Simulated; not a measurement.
# MnS (R-3m): notebook

Aim: see how the results for MnS move with the level of theory and the settings. Levels: PBE, LDA. Tasks: single point, relaxation of cell and atoms.

Everything below comes from runs of the program. Logs are shortened: lines on timing, memory, paths and dates and some standing lists are left out, and cuts for length are marked.

## Step 1: The structure

It takes space group R-3m (No. 166, trigonal). The conventional cell has a = 3.660 Å, b = 3.660 Å, c = 8.913 Å, α = 90.00°, β = 90.00°, γ = 120.00°. Mn (site symmetry -3m) is surrounded by 6 S at 2.58 Å. S (site symmetry -3m) is surrounded by 6 Mn at 2.58 Å.

The cell is a database's computed one.

## Step 2: Single point, PBE, collinear spin, ferromagnetic start

Contents of input.yaml:

```yaml
crystal:
  lattice:
    - [1.8299960138, 1.0565486912, 2.9709202777]
    - [-1.8299960138, 1.0565486912, 2.9709202777]
    - [0.0, -2.1130973823, 2.9709202777]
  atoms:
    - { symbol: Mn, position: [0.0, 0.0, 0.0], spin: 8.0 }
    - { symbol: S, position: [0.5, 0.5, 0.5] }
hamiltonian:
  xc: pbe
  pseudopotentials: { kind: paw }
magnetization:
  spin_polarized: true
  initial_magnetization: 8.0
  spin_locking: { lock_magnetization: hard }
kpoints:
  mp_grid: { grid: [8, 8, 8] }
scf:
  occupations: { method: fermi_dirac, width: 0.05 }
  lower_state_search: "off"
output:
  forces: true
  stress: true
  eigenvalues: true
```

Potentials or basis: built-in PAW.

The run is started by

```
dft run input.yaml --threads 2 --pin off --max-ram 5632MiB --backend cpu --events-out ev --progress --plain --runs-dir out
```

What it wrote:

```text
Warning: output.stress: scf.convergence.dr2_threshold = 1e-7 eV (the SCF's general default) is looser than the 2e-10 eV advised for a printed stress (1e-10 eV for each atom of the cell: 2). What an SCF threshold leaves in a stress goes as its square root, and in the free energy as the threshold itself, and one threshold admits the most on a small cell: of the crystals measured, under no hybrid functional and no lock of the moments, on runs that ended without the residual-converged pass, on stresses that held no estimate of that error, the worst erred by over 100 MPa in a component at 1e-7 eV an atom and by under 5 at 1e-10. Set scf.convergence.dr2_threshold to 2e-10 eV or tighter. The threshold is an SCF's pass mark: one that does not reach it within its budget of iterations ends unconverged, or closes short of it on a stop that the run arms, and scf.convergence.dr2_threshold's page says what that costs each kind of run
Warning: RAYON_NUM_THREADS=2 ignored (pool sized by the plan → 2); use --threads N
Engine: dft, x86_64-unknown-linux-gnu
Pseudopotentials: kind: paw
Pseudopotential: Mn, paw, valence charge 15, recommended cutoff 420 eV (normal), Mn.paw
Pseudopotential: S, paw, valence charge 6, recommended cutoff 420 eV (normal), S.paw
Functional definition: PBE
  parameter kappa = 0.804
  parameter beta = 0.06672455060314922
  exchange = pbe_x(kappa = kappa, mu = beta*pi^2/3)
  correlation = pbe_c(beta = beta)
Crystal: 2 atoms, lattice volume = 34.465 Å³
Basis set: ecut = 420 eV, 645 PW (Γ), exchange–correlation on 50×50×50 points (8 copies of the dense FFT grid, shifted against one another)
Bands: 19, of which v1, the nominal top of the filled ones, is band 11 counted from 1 (10 counted from 0)
Symmetry: 12 space group operations
Space group: R-3m (ITA 166), of the structure as read, at distance tolerance 3.3e-5 Å
Magnetic group: BNS 166.97 (UNI 1327), of the structure as read, at distance tolerance 3.3e-5 Å
k-points: 65 of 512
Non-local potential: Mn, projectors of the file, l = 0: 3, l = 1: 2, l = 2: 3, l = 3: 1
Non-local potential: S, projectors of the file, l = 0: 2, l = 1: 2, l = 2: 2
PAW form: soft (Blöchl's): semilocal exchange-correlation on the pseudo side does not see the compensation charge
PAW one-centre angular grid: Mn, 590 points (default); XC on 64 Gauss nodes
PAW one-centre angular grid: S, 110 points (default); XC on 64 Gauss nodes
Initial density: superposition of atomic densities (chi_scale 0.1, normalization cell, long waves kept (reshape's long-wave potential 0.00 eV rms))
Starting moments: Σ|m| = 8 μB on 1 of 2 sites
Initial wavefunctions: pseudopotential atomic-orbital guess
Functional: x = pbe(κ = 0.804, μ = 0.2195149727645171), c = pbe(β = 0.06672455060314922)
SCF iter   1: F=—  HF=-4789.136912 eV  |F-HF|=—  |Δ(HF+E_count)|=         —  Δρ=2.18e-1 (↑1.31e-1 ↓2.18e-1)  dr2=2.80e0  dr2_m=9.63e0  M=8.000 μB ∫|m|=8.000 μB  β_m=0.30  ethr=3.10e-3  ⟨swp⟩=5.2  Hψ=11360  notcnv=0
preconditioner: auto → Kerker (q_TF=auto, 2.512 Å⁻¹)  [metal: Δε(μ)=0.027 eV  Ē_g=13.815 eV  σ=0.050 eV  W_gap=0.13  n_scr=14 (ndim 8)  ℏωp=22.8 eV  f_vac=0.000  D(μ)=2.45/eV (n_scr^D=26)]
spin=Collinear: Kerker preconditioning applied to the charge; magnetization (m = ρ↑ − ρ↓) channel mixes plain (no charge-response kernel on spin).
SCF iter   2: F=—  HF=-4790.168862 eV  |F-HF|=—  |Δ(HF+E_count)|=    1.03e0  Δρ=1.54e-1 (↑1.13e-1 ↓1.54e-1)  dr2=9.21e-1  dr2_m=5.61e0  M=8.000 μB ∫|m|=8.000 μB  β_m=0.65  ethr=3.10e-3  ⟨swp⟩=2.4  Hψ=5272  notcnv=0  defer=123
SCF iter   3: F=—  HF=-4791.763202 eV  |F-HF|=—  |Δ(HF+E_count)|=    1.59e0  Δρ=6.55e-3 (↑4.75e-3 ↓6.55e-3)  dr2=2.84e-2  dr2_m=1.57e-3  M=8.000 μB ∫|m|=8.000 μB  β_m=0.61  ethr=3.10e-3  ⟨swp⟩=2.9  Hψ=4698  notcnv=0  defer=123
SCF iter   4: F=—  HF=-4791.743057 eV  |F-HF|=—  |Δ(HF+E_count)|=   2.01e-2  Δρ=5.25e-3 (↑5.25e-3 ↓1.79e-3)  dr2=7.87e-3  dr2_m=1.36e-3  M=8.000 μB ∫|m|=8.000 μB  β_m=0.81  ethr=1.35e-4  ⟨swp⟩=2.7  Hψ=5410  notcnv=0  defer=123
SCF iter   5: F=—  HF=-4791.743754 eV  |F-HF|=—  |Δ(HF+E_count)|=   6.97e-4  Δρ=2.88e-3 (↑2.88e-3 ↓4.81e-4)  dr2=1.82e-3  dr2_m=7.61e-4  M=8.000 μB ∫|m|=8.000 μB  β_m=0.71  ethr=3.75e-5  ⟨swp⟩=2.3  Hψ=4572  notcnv=0  defer=123
SCF iter   6: F=—  HF=-4791.743550 eV  |F-HF|=—  |Δ(HF+E_count)|=   2.04e-4  Δρ=1.22e-3 (↑1.22e-3 ↓2.24e-4)  dr2=4.34e-4  dr2_m=1.20e-4  M=8.000 μB ∫|m|=8.000 μB  β_m=0.86  ethr=8.65e-6  ⟨swp⟩=2.0  Hψ=3218  notcnv=0  defer=123
SCF iter   7: F=—  HF=-4791.743479 eV  |F-HF|=—  |Δ(HF+E_count)|=   7.07e-5  Δρ=1.52e-4 (↑1.52e-4 ↓4.78e-5)  dr2=9.33e-6  dr2_m=2.14e-6  M=8.000 μB ∫|m|=8.000 μB  β_m=0.91  ethr=2.07e-6  ⟨swp⟩=2.5  Hψ=3441  notcnv=0  defer=123
SCF iter   8: F=—  HF=-4791.743470 eV  |F-HF|=—  |Δ(HF+E_count)|=   8.92e-6  Δρ=2.43e-5 (↑2.43e-5 ↓1.15e-5)  dr2=3.27e-7  dr2_m=4.95e-8  M=8.000 μB ∫|m|=8.000 μB  β_m=0.95  ethr=4.44e-8  ⟨swp⟩=2.5  Hψ=3355  notcnv=0  defer=123
SCF iter   9: F=-4791.743470 eV  HF=-4791.743470 eV  |F-HF|=7.81e-9  |Δ(HF+E_count)|=   1.02e-7  Δρ=2.50e-6 (↑2.40e-6 ↓2.50e-6)  dr2=6.47e-9  dr2_m=4.68e-10  M=8.000 μB ∫|m|=8.000 μB  ethr=4.76e-10  ⟨swp⟩=7.2  Hψ=11171  notcnv=0
SCF 1 converged in 9 iterations: F = -4791.743470 eV  dr2 = 6.47e-9
SCF converged after 9 iterations
Stability checked in part: among states of this total moment the steps that led to this state did not find it unstable. No probe was made; neither looks for a lower state of another moment (fixed_total_moment; see scf.lower_state_search)
Magnetization: 8.0000 μB (14.5000 up, 6.5000 down)
Absolute magnetization: 8.0002 μB (∫|ρ↑−ρ↓|, with the PAW one-centre terms)
Spin contamination: 0.0014 ħ² per cell (⟨S²⟩ above its minimum at these occupations)
Per-site moments (μB) at R_I (Å): [(4.879101525117907, 1.065478187281277), (1.4981781457923309, 1.065478187281277)]
Free energy (F): -4791.743470 eV
Harris-Foulkes:  -4791.743470 eV  (|F-HF|=7.81e-9)
Internal energy: -4791.724707 eV  (E = F + TS)
E sigma→0 (E₀):  -4791.734089 eV
Entropy (-TS):   -0.018763 eV (-9.382 meV/atom)
Fermi energy:    11.516750 (↑ 15.662420, ↓ 7.371081) eV
--- Per-component energies (eV) ---
  E_band       = -284.715080
  E_kinetic    = 409.819303
  E_local      = -2419.878230  (includes V_loc(G=0)·N_el)
  E_nonlocal   = 281.422704
  E_hartree    = 991.623122
  E_xc         = -209.524216
  E_vxc        = -231.479312  (∫ρ·V_xc dr)
  E_paw        = -1904.016126  (= ΣΔE_a)
  E_vpaw       = -307.842774  (= ΣTr[D̂ρ^β])
  E_aug_tail   = -0.000007  (compensation charges beyond the density's cutoff)
  E_ewald      = -1941.171257
  E_smearing   = -0.018763  (= −TS)
  E_closure    = 0.000000  (closes the sum)
  Σ components = -4791.743470   (vs F -4791.743470, Δ=0.00e0)
--- Forces (eV/Å), atoms counted from 1 ---
  atom   1  Mn    -0.00000000    -0.00000000     0.00000000
  atom   2  S      0.00000000     0.00000000    -0.00000000
  max |Σ_I F_I| component: 2.63e-31 eV/Å
--- Stress (GPa, compression-positive) ---
       43.057099      -0.000000       0.000000
       -0.000000      43.057099      -0.000000
        0.000000      -0.000000      41.938451
  P = ⅓ Tr σ = 42.6842 GPa (426.842 kbar)
--- Band table (eV; the first three rows and the last of 130) ---
  k-point 0 ↑: bands = ["-71.3588", "-40.0941", "-40.0941", "-40.0934", "-5.4201", "7.1059", "7.1059", "7.1228", "7.1232", "7.1232", "7.3545", "7.3545", "7.3861", "11.6022", "18.3775", "18.3775", "18.4484", "20.5654", "21.3536"]
  k-point 1 ↑: bands = ["-71.3588", "-40.0955", "-40.0943", "-40.0936", "-5.2698", "6.0524", "6.2952", "6.3126", "7.1892", "7.2001", "7.5459", "8.2705", "8.2825", "12.4634", "17.3287", "18.2459", "18.3114", "19.9435", "19.9661"]
  k-point 2 ↑: bands = ["-71.3586", "-40.0988", "-40.0948", "-40.0942", "-4.8663", "4.4044", "5.5618", "5.5812", "7.3899", "7.4011", "7.7083", "9.2505", "9.2529", "13.4056", "16.7347", "17.0236", "17.0776", "20.0417", "20.0961"]
  k-point 64 ↓: bands = ["-66.2444", "-35.0731", "-35.0631", "-35.0631", "-2.1067", "4.7827", "7.6810", "7.6810", "12.4069", "12.4069", "12.6066", "14.3496", "14.3496", "14.7501", "17.6206", "17.6206", "21.3775", "23.8793", "23.8793"]
```

Wall time 2.8 s (2 threads of Intel Xeon Platinum 8259CL at 2.50GHz (Skylake/Cascade Lake), shared host); peak memory 0.39 GiB.

Results:

- Free energy: -4791.7435 eV
- Pressure: 42.7 GPa
- Net moment: 8.00 μB per cell
- Absolute moment: 8.00 μB per cell
- Site moments: Mn +4.88; S +1.50 μB

Caveat: the pressure on the cell as given is tens of GPa; the total moment is fixed, so each spin has its own Fermi level; a cell with one magnetic atom can't hold antiferromagnetic order, which such compounds often take; the thresholds are loose for stress.

## Step 3: Relaxation of cell and atoms, LDA, collinear spin, ferromagnetic start, target pressure 10 GPa, at which the enthalpy is minimised

Contents of input.yaml:

```yaml
crystal:
  lattice:
    - [1.8299960138, 1.0565486912, 2.9709202777]
    - [-1.8299960138, 1.0565486912, 2.9709202777]
    - [0.0, -2.1130973823, 2.9709202777]
  atoms:
    - { symbol: Mn, position: [0.0, 0.0, 0.0], spin: 4.0 }
    - { symbol: S, position: [0.5, 0.5, 0.5] }
hamiltonian:
  xc: lda
  pseudopotentials: { kind: paw }
magnetization:
  spin_polarized: true
kpoints:
  mp_grid: { grid: [7, 7, 7] }
scf:
  occupations: { method: fermi_dirac, width: 0.05 }
output:
  forces: true
  stress: true
  eigenvalues: true
  write_density: true
  write_potential: true
  elf: true
  volumetric_format: npy
relax:
  f_tol: 0.01
  max_steps: 40
  cell: { stress_tol: 0.05, p_target: 10.0 }
```

Potentials or basis: built-in PAW.

The run is started by

```
dft run input.yaml --threads 2 --pin off --max-ram 5632MiB --backend cpu --events-out ev --progress --plain --runs-dir out
```

It took 11 s on 2 threads of Arm Neoverse V2, shared host; peak memory 0.33 GiB.

It converged, with:

- Free energy: -4711.4206 eV
- Relaxed volume: 12.52 Å³/atom
- Relaxed cell: a = 3.284 Å, b = 3.284 Å, c = 3.284 Å, α = 60.00°, β = 60.00°, γ = 60.00°
- Space group after relaxing (to 0.05 Å): Fm-3m (No. 225)
- Energy change on relaxing (the enthalpy is what falls): -112.7 meV/atom
- Ionic steps: 7
- Pressure after relaxing: 10.0 GPa
- Band gap on the k mesh: none (metal or under the smearing width)
- Net moment: 3.09 μB per cell
- Absolute moment: 3.10 μB per cell
- Site moments: Mn +2.73; S +0.08 μB

Step by step:
```tsv
step	energy change (eV)	largest force (eV/Å)	volume (Å³)
1	0.0000	0.0000	34.47
2	-0.2373	0.0000	29.70
3	-0.2463	0.0000	25.40
4	-0.2046	0.0000	24.72
5	-0.2252	0.0000	25.02
6	-0.2267	0.0000	25.04
7	-0.2253	0.0000	25.04
```

Final structure:
```xyz
2
Lattice="1.6420 0.9480 2.6812 -1.6420 0.9480 2.6812 0.0000 -1.8960 2.6812" Properties=species:S:1:pos:R:3 pbc="T T T"
Mn    0.0000    0.0000    0.0000
S     0.0000    0.0000    4.0217
```

Levels at points of the mesh, in eV from the Fermi level:
Spin up:
```tsv
k point	band 8	band 9	band 10	band 11	band 12	band 13	band 14	band 15	band 16	band 17
(0.00, 0.00, 0.00)	-3.12	-2.94	-2.94	-1.87	-1.87	-1.86	5.34	9.83	9.83	9.83
```
Spin down:
| k point | band 5 | band 6 | band 7 | band 8 | band 9 | band 10 | band 11 | band 12 | band 13 | band 14 |
| --- | --- | --- | --- | --- | --- | --- | --- | --- | --- | --- |
| (0.00, 0.00, 0.00) | -16.62 | -1.65 | -1.65 | -1.64 | -0.98 | -0.98 | -0.98 | -0.85 | -0.85 | 5.83 |

Caveat: the volume moved by over 15 %; the plane-wave basis is chosen anew once the cell has moved, so the energies of steps on either side of that aren't comparable; a cell with one magnetic atom can't hold antiferromagnetic order, which such compounds often take; semilocal functionals often make such compounds metallic where correlation or magnetic order opens a gap, which also shifts bond lengths; the PAW data sets come from PBE, with cores solved anew for the run's functional, which leaves a small shift of forces and pressure.
